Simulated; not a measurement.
Which YAML input does this script hand to the engine? (unnamed code through its Python package)

The script, `sntepbse_bands.py`:
```python
"""Band structure of SnTePbSe."""

from dataclasses import dataclass
import sys

import dft as az
import numpy as np


@dataclass
class Options:
    ecut: int = 420
    xc: str = "pbe"
    mesh: tuple[int, ...] = (4, 4, 3)
    n_empty: int = 6


settings = Options()

lattice = az.Lattice.of(
    [4.4897, 0.0, 0.0],
    [0.0, 4.4897, 0.0],
    [0.0, 0.0, 6.3347],
)
sites = [
    ("Sn", [0.5, 0.5, 0.5]),
    ("Te", [0.5, 0.5, 0.0]),
    ("Pb", [0.0, 0.0, 0.0]),
    ("Se", [0.0, 0.0, 0.5]),
]
sntepbse = az.Crystal(lattice=lattice)
for symbol, position in sites:
    sntepbse = sntepbse.atom(symbol, position)

# vertices of the path, as fractions of the reciprocal vectors
path = [
    ("G", (0.0, 0.0, 0.0)),
    ("X", (0.0, 0.5, 0.0)),
    ("M", (0.5, 0.5, 0.0)),
    ("G", (0.0, 0.0, 0.0)),
    ("Z", (0.0, 0.0, 0.5)),
    ("R", (0.0, 0.5, 0.5)),
]
model = (
    sntepbse.calculation()
    .basis(settings.ecut)
    .occupations(az.OccupationsMethod.FIXED)
    .functional(settings.xc)
    .kpoints(*settings.mesh, center="gamma")
    .band_structure([point for _, point in path], intervals=8)
    .scf(extra_bands=settings.n_empty)
    .band_table()
)
try:
    outcome = model.run()
except az.NonConvergedError as error:
    sys.exit(f"no convergence: {error}")
except az.RefusalError as error:
    sys.exit(f"input refused: {error}")
rep = outcome.report

n_atoms = len(rep["lattice"]["sites"])
print("F =", round(rep["free_energy_ev"], 4), "eV for", n_atoms, "atoms")
print("E(sigma -> 0) =", round(rep["energy_sigma0_ev"], 4), "eV, TS =", round(rep["entropy_ts_ev"], 5), "eV")
print("closed by", rep["closed_by"], "after", rep["n_iterations"], "iterations")

print(len(rep["kpoints_frac"]), "irreducible k-points (fractions, weight)")
for k, weight in list(zip(rep["kpoints_frac"], rep["kweights"]))[:20]:
    print("  {:8.4f} {:8.4f} {:8.4f}".format(*k), f"{weight:10.6f}")

print("band  energy (eV)  occupation, at k =", rep["kpoints_frac"][0])
for band, (e, occ) in enumerate(zip(rep["eigenvalues_ev"][0], rep["occupations"][0]), start=1):
    print(f"{band:4d} {e:12.4f} {occ:9.4f}")

bands = outcome.band_structure()
fermi = bands.fermi_energy_ev
print(f"zero of the bands: {fermi:.3f} eV, the Fermi level found on the SCF mesh")
for spin, channel in enumerate(bands.channels):
    print("channel", spin, "- computed levels within 8 eV of the Fermi level")
    for i, (label, _) in enumerate(path):
        levels = channel.eigenvalues_ev[i * 8] - fermi
        print(f"  {label:3s}", " ".join(f"{e:7.3f}" for e in levels if abs(e) < 8))
```

Output of `python sntepbse_bands.py`:
```text
F = -30381.2259 eV for 4 atoms
E(sigma -> 0) = -30381.2259 eV, TS = 0.0 eV
closed by deck_thresholds after 6 iterations
12 irreducible k-points (fractions, weight)
    0.0000   0.0000   0.0000   0.020833
    0.0000   0.0000   0.3333   0.041667
    0.0000   0.2500   0.0000   0.083333
    0.0000   0.2500   0.3333   0.166667
    0.0000  -0.5000   0.0000   0.041667
    0.0000  -0.5000   0.3333   0.083333
    0.2500   0.2500   0.0000   0.083333
    0.2500   0.2500   0.3333   0.166667
    0.2500  -0.5000   0.0000   0.083333
    0.2500  -0.5000   0.3333   0.166667
   -0.5000  -0.5000   0.0000   0.020833
   -0.5000  -0.5000   0.3333   0.041667
band  energy (eV)  occupation, at k = [0.0, 0.0, 0.0]
   1     -38.9341    2.0000
   2     -38.9332    2.0000
   3     -38.9270    2.0000
   4     -38.9270    2.0000
   5     -38.9261    2.0000
   6     -28.2081    2.0000
   7     -28.2006    2.0000
   8     -28.2006    2.0000
   9     -28.2002    2.0000
  10     -28.1934    2.0000
  11     -13.2595    2.0000
  12     -13.2492    2.0000
  13     -13.2377    2.0000
  14     -13.2334    2.0000
  15     -13.2334    2.0000
  16      -8.6788    2.0000
  17      -8.6582    2.0000
  18      -8.6581    2.0000
  19      -8.6267    2.0000
  20      -8.6267    2.0000
  21      -4.4947    2.0000
  22      -3.0411    2.0000
  23       1.4306    2.0000
  24       2.9887    2.0000
  25       3.5819    2.0000
  26       5.2426    2.0000
  27       5.2426    2.0000
  28       6.5977    2.0000
  29       6.6139    2.0000
  30       6.6139    2.0000
  31      11.5369    0.0000
  32      12.1147    0.0000
  33      12.1147    0.0000
  34      12.2077    0.0000
  35      13.4645    0.0000
  36      13.4645    0.0000
zero of the bands: 7.988 eV, the Fermi level found on the SCF mesh
channel 0 - computed levels within 8 eV of the Fermi level
  G    -6.558  -5.000  -4.406  -2.746  -2.746  -1.390  -1.374  -1.374   3.549   4.126   4.126   4.219   5.476   5.476
  X    -6.403  -3.144  -2.918  -1.319  -1.028  -0.470  -0.396   1.526   1.753   1.846   2.101   4.097   5.156
  M    -7.363  -5.505  -4.434  -4.434  -2.862  -2.707  -2.707  -2.628   3.567   3.567   4.946   4.946   5.081   5.739
  G    -6.558  -5.000  -4.406  -2.746  -2.746  -1.390  -1.374  -1.374   3.549   4.126   4.126   4.219   5.476   5.476
  Z    -6.548  -6.151  -2.199  -2.199  -2.063  -2.063  -1.377  -1.029   2.281   2.732   4.137   4.137   4.215   4.534
  R    -7.149  -1.189  -1.066  -1.033  -0.857   0.151   0.280   0.650   1.050   1.280   1.462   1.567   1.781
```

`input.yaml`:
```yaml
crystal:
  lattice:
    - [4.4897, 0.0, 0.0]
    - [0.0, 4.4897, 0.0]
    - [0.0, 0.0, 6.3347]
  atoms:
    - { symbol: Sn, position: [0.5, 0.5, 0.5] }
    - { symbol: Te, position: [0.5, 0.5, 0.0] }
    - { symbol: Pb, position: [0.0, 0.0, 0.0] }
    - { symbol: Se, position: [0.0, 0.0, 0.5] }
basis:
  ecutwfc: 420.0
kpoints:
  mp_grid: { grid: [4, 4, 3], shift: [0.0, 0.0, 0.0] }
  band_path:
    path:
      - [0.0, 0.0, 0.0]
      - [0.0, 0.5, 0.0]
      - [0.5, 0.5, 0.0]
      - [0.0, 0.0, 0.0]
      - [0.0, 0.0, 0.5]
      - [0.0, 0.5, 0.5]
    npoints: 8
hamiltonian:
  xc: pbe
scf:
  n_extra_bands: 6
  occupations: { method: fixed }
output:
  eigenvalues: true
```

On the command line:
```console
$ dft run input.yaml --threads 1 --pin off --max-ram 3072MiB --backend cpu --events-out ev --progress --plain --runs-dir out
scf.n_extra_bands = 6 over 30 filled bands (N_el = 60.0): the run solves 36 bands
Engine: dft, x86_64-unknown-linux-gnu
Pseudopotentials: kind: paw
Pseudopotential: Sn, paw, valence charge 14, recommended cutoff 420 eV (normal), Sn.paw
Pseudopotential: Te, paw, valence charge 16, recommended cutoff 420 eV (normal), Te.paw
Pseudopotential: Pb, paw, valence charge 14, recommended cutoff 420 eV (normal), Pb.paw
Pseudopotential: Se, paw, valence charge 16, recommended cutoff 420 eV (normal), Se.paw
Functional definition: PBE
  parameter kappa = 0.804
  parameter beta = 0.06672455060314922
  exchange = pbe_x(kappa = kappa, mu = beta*pi^2/3)
  correlation = pbe_c(beta = beta)
Crystal: 4 atoms, lattice volume = 127.691 Å³
Basis set: ecut = 420 eV, 2477 PW (Γ)
Bands: 36, of which v1, the nominal top of the filled ones, is band 30 counted from 1 (29 counted from 0)
Symmetry: 16 space group operations
Space group: P4/mmm (ITA 123), of the structure as read, at distance tolerance 5.0e-5 Å
k-points: 12 of 48
Non-local potential: Sn, projectors of the file, l = 0: 2, l = 1: 2, l = 2: 2, l = 3: 2
Non-local potential: Te, projectors of the file, l = 0: 2, l = 1: 2, l = 2: 2, l = 3: 2
Non-local potential: Pb, projectors of the file, l = 0: 2, l = 1: 2, l = 2: 2, l = 3: 2
Non-local potential: Se, projectors of the file, l = 0: 2, l = 1: 2, l = 2: 3, l = 3: 1
PAW form: soft (Blöchl's): semilocal exchange-correlation on the pseudo side does not see the compensation charge
PAW one-centre angular grid: Sn, 590 points (default); XC on 64 Gauss nodes
PAW one-centre angular grid: Te, 590 points (default); XC on 64 Gauss nodes
PAW one-centre angular grid: Pb, 590 points (default); XC on 64 Gauss nodes
PAW one-centre angular grid: Se, 590 points (default); XC on 64 Gauss nodes
Initial density: superposition of atomic densities (neutral atoms: chi_scale 0, normalization atom), corrected by the library's trained network
Initial wavefunctions: pseudopotential atomic-orbital guess
Functional: x = pbe(κ = 0.804, μ = 0.2195149727645171), c = pbe(β = 0.06672455060314922)
SCF iter   1: F=—  HF=-30381.229255 eV  |F-HF|=—  |Δ(HF+E_count)|=         —  Δρ=1.15e-3  dr2=3.68e-3  ethr=1.77e-3  ⟨swp⟩=5.2  Hψ=1475  notcnv=0  defer=44
preconditioner: auto → Resta (q_TF=auto, 2.406 Å⁻¹)  ε∞=3.2  [insulator: Δε(μ)=0.710 eV  Ē_g=12.042 eV  n_scr=28 (ndim 8)  ℏωp=18.0 eV  f_vac=0.021  ε∞_Penn≈3.2]
SCF iter   2: F=—  HF=-30381.226091 eV  |F-HF|=—  |Δ(HF+E_count)|=   3.16e-3  Δρ=6.97e-4  dr2=8.61e-4  ethr=6.13e-6  ⟨swp⟩=2.2  Hψ=856  notcnv=0  defer=48
SCF iter   3: F=—  HF=-30381.225960 eV  |F-HF|=—  |Δ(HF+E_count)|=   1.32e-4  Δρ=2.54e-4  dr2=1.26e-4  ethr=1.44e-6  ⟨swp⟩=2.3  Hψ=678  notcnv=0  defer=45
SCF iter   4: F=—  HF=-30381.225945 eV  |F-HF|=—  |Δ(HF+E_count)|=   1.47e-5  Δρ=7.45e-5  dr2=7.12e-6  ethr=2.10e-7  ⟨swp⟩=2.0  Hψ=526  notcnv=0  defer=32
SCF iter   5: F=—  HF=-30381.225947 eV  |F-HF|=—  |Δ(HF+E_count)|=   1.68e-6  Δρ=1.68e-5  dr2=3.81e-7  ethr=1.19e-8  ⟨swp⟩=2.0  Hψ=774  notcnv=0  defer=24
SCF iter   6: F=-30381.225947 eV  HF=-30381.225947 eV  |F-HF|=1.97e-8  |Δ(HF+E_count)|=   9.26e-8  Δρ=6.25e-6  dr2=5.27e-8  ethr=1.67e-10  ⟨swp⟩=9.3  Hψ=2021  notcnv=0
SCF 1 converged in 6 iterations: F = -30381.225947 eV  dr2 = 5.27e-8
  greatest PAW one-centre occupation: 1.000 electrons in one spin orbital (limit 2), on the Se atom at site 3 (counted from 0), in its partial waves of l = 2
NSCF: frozen V_eff on 41 k-points
SCF converged after 6 iterations
Free energy (F): -30381.225947 eV
Harris-Foulkes:  -30381.225947 eV  (|F-HF|=1.97e-8)
Internal energy: -30381.225947 eV  (E = F + TS)
E sigma→0 (E₀):  -30381.225947 eV
Fermi energy:    7.988234 eV
--- Per-component energies (eV) ---
  E_band       = -827.069487
  E_kinetic    = 769.278289
  E_local      = -5880.997474  (includes V_loc(G=0)·N_el)
  E_nonlocal   = -588.783483
  E_hartree    = 3073.236305
  E_xc         = -832.069890
  E_vxc        = -430.446911  (∫ρ·V_xc dr)
  E_paw        = -21110.382364  (= ΣΔE_a)
  E_vpaw       = -842.602128  (= ΣTr[D̂ρ^β])
  E_aug_tail   = -0.000740  (compensation charges beyond the density's cutoff)
  E_ewald      = -5811.506588
  E_smearing   = -0.000000  (= −TS)
  E_closure    = 0.000000  (closes the sum)
  Σ components = -30381.225947   (vs F -30381.225947, Δ=0.00e0)
--- Band table (eV; the first three rows and the last of 12) ---
  k-point 0: bands = ["-38.9341", "-38.9332", "-38.9270", "-38.9270", "-38.9261", "-28.2081", "-28.2006", "-28.2006", "-28.2002", "-28.1934", "-13.2595", "-13.2492", "-13.2377", "-13.2334", "-13.2334", "-8.6788", "-8.6582", "-8.6581", "-8.6267", "-8.6267", "-4.4947", "-3.0411", "1.4306", "2.9887", "3.5819", "5.2426", "5.2426", "6.5977", "6.6139", "6.6139", "11.5369", "12.1147", "12.1147", "12.2077", "13.4645", "13.4645"]
  k-point 1: bands = ["-38.9341", "-38.9332", "-38.9270", "-38.9270", "-38.9261", "-28.2080", "-28.2006", "-28.2006", "-28.2002", "-28.1934", "-13.2595", "-13.2492", "-13.2374", "-13.2335", "-13.2335", "-8.6722", "-8.6583", "-8.6582", "-8.6270", "-8.6270", "-4.3060", "-3.3526", "1.3523", "2.1308", "5.3297", "5.5313", "5.5313", "6.2184", "6.2184", "7.6554", "9.8853", "11.8885", "12.0771", "12.0826", "12.0826", "13.0006"]
  k-point 2: bands = ["-38.9341", "-38.9332", "-38.9270", "-38.9270", "-38.9261", "-28.2079", "-28.2007", "-28.2006", "-28.2002", "-28.1930", "-13.2571", "-13.2510", "-13.2359", "-13.2343", "-13.2333", "-8.6708", "-8.6695", "-8.6474", "-8.6308", "-8.6265", "-4.2747", "-2.9164", "0.5973", "2.2192", "3.9548", "5.7142", "6.0288", "6.1035", "6.9301", "7.4807", "10.2456", "10.5865", "11.5618", "11.8087", "12.0384", "13.4220"]
  k-point 11: bands = ["-38.9341", "-38.9331", "-38.9270", "-38.9270", "-38.9261", "-28.2075", "-28.2008", "-28.2008", "-28.2006", "-28.1921", "-13.2588", "-13.2492", "-13.2351", "-13.2351", "-13.2318", "-8.7240", "-8.6393", "-8.6331", "-8.6331", "-8.6201", "-3.7718", "-2.2410", "0.2821", "1.7674", "3.8550", "3.8550", "4.7780", "4.7780", "6.6793", "6.9523", "10.7666", "10.9559", "12.2459", "12.2459", "13.4904", "13.4904"]
```

Caveats:
- Absolute energies stand on the zero of these potentials, so only differences at equal settings mean something. A total without «per atom» is that of the cell as typed.
- The Fermi level of a run with fixed occupations marks the highest occupied state on its mesh, not mid-gap.
- This cell is a computed structure, which may not be the phase found in nature.
- Levels are Kohn-Sham eigenvalues on this mesh, without spin-orbit coupling.
- Wall time of the script: 11 s on 1 thread of AMD EPYC 7R43 64-Core Processor (Zen 3), on a shared host, peak memory 0.49 GiB.

(Lines on the test bed's own set-up are left out of the output.)
